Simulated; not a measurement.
**YN: the effect of functional**

YN:

```
Y N
1.0
     0.00000    2.59394    2.59394
     2.59394    0.00000    2.59394
     2.59394    2.59394    0.00000
Y N
1 1
Direct
  0.00000 0.00000 0.00000
  0.25000 0.25000 0.25000
```

The cell comes from a database or a generator and needn't be the stable form of this composition.

The cell isn't the ideal one: volume scaled by 0.94.

Alike in all runs:

* Program: an electronic-structure code
* Task: single point
* Potentials or basis: all-electron LAPW, scalar-relativistic
* Cutoff: 285 eV (chosen from the basis error)
* Basis error allowed: 0.001 eV/atom
* k mesh: 9 × 9 × 9
* Occupations: fermi-dirac, width 0.05 eV
* Spin: no spin polarisation

```tsv
functional	gap on the mesh (eV)	pressure (GPa)
LDA	2.17	-0.2
PBEsol	2.15	2.7
r2SCAN	?	?
```

What does the run with functional r2SCAN give?

gap on the mesh 2.71 eV; pressure 5.9 GPa.

Caveats: an odd mesh through Γ misses points on the zone boundary, where band edges often lie.

Runs at the PBE level aren't shown here.

Wall times with 2 atoms in the input: LDA single point, 15 s; PBEsol single point, 16 s; r2SCAN single point, 17 s. They ran on one thread of Arm Neoverse V1. The times give a sense of scale, and aren't a controlled comparison. The hosts were shared with other jobs. The program was a development build.
